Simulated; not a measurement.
**ZrO2: a ladder of calculations**

Cell of run 1: an entry of the Crystallography Open Database (COD) (listed for 1.5 GPa), taken as it stands.

Space group P2_1/c (No. 14); a = 5.1200, b = 5.2160, c = 5.2810 Å, β = 99.01°.

```
site  Wyckoff  site symmetry       x       y       z
  Zr       4e              1  0.2754  0.0395  0.2086
  O5       4e              1  0.0710  0.3396  0.3380
  O9       4e              1  0.4551  0.7607  0.4855
```

One atom of each set is listed.

Relaxed positions (PBE, cell held):

Zr (0.2770, 0.0416, 0.2098)
O5 (0.0753, 0.3456, 0.3334)
O9 (0.4467, 0.7588, 0.4812)

All runs are DFT with the program (plane waves and PAW, scalar-relativistic unless spin–orbit coupling is named, Γ-centred meshes, Fermi–Dirac smearing where given) in this cell.

Run 1: PBE, gradients read without the response of the cores, atoms as given; 420 eV, 4×4×4 k-points, smearing 0.02 eV.
Run 2: PBE, gradients read without the response of the cores, atoms relaxed; 420 eV, 4×4×4 k-points, smearing 0.02 eV.
Run 3: r2SCAN, gradients read without the response of the cores, at the relaxed atoms; 500 eV, 4×4×4 k-points, smearing 0.02 eV.
Run 4: PBE with spin–orbit coupling, gradients read without the response of the cores, at the relaxed atoms; 420 eV, 4×4×4 k-points, smearing 0.02 eV.

| run | Zr V_zz (η) | O5 V_zz (η) | O9 V_zz (η) |
| --- | --- | --- | --- |
| 1 | 6.41 (0.45) | 1.17 (0.57) | 1.08 (0.73) |
| 2 | 6.01 (0.21) | 1.20 (0.87) | 1.13 (0.99) |
| 3 | 6.05 (0.21) | 1.18 (0.96) | -1.18 (0.97) |
| 4 | ? | ? | ? |

V_zz in 10²¹ V/m².

Question: Estimate the row of run 4.

Answer: Zr: 6.02 (0.21); O5: 1.20 (0.87); O9: 1.12 (0.99). It lies nearest to run 2, from whose tensors on these sites it differs by 0.01 at most (largest principal value of the difference). Taken one at a time, the positions of the atoms (as given or relaxed) move the tensors on these sites by up to 1.67 (largest principal value of the change, on Zr), the functional (r2SCAN with its higher cutoff) by 0.09 (O9), spin–orbit coupling by 0.01. On some sites the largest principal value moves to another axis from run to run, and the sign of V_zz can flip with it.

In run 1 the atoms aren't at the calculated equilibrium (largest force 0.42 eV/Å). The cell isn't the equilibrium one in runs 1, 2, 4 (calculated pressure 7, 6, 6 GPa), and the entry's cell may itself be off.

Time and hardware: 4 timed runs behind this (inputs of 12 atoms) took 17 s to 2 min of wall time each, on one thread of Intel Xeon Platinum 8375C (Ice Lake). Launch command: `dft run input.yaml --threads 1 --pin off --max-ram 3072MiB --backend cpu --events-out ev --progress --plain --runs-dir out`. The hosts were shared, and the program was a development build.
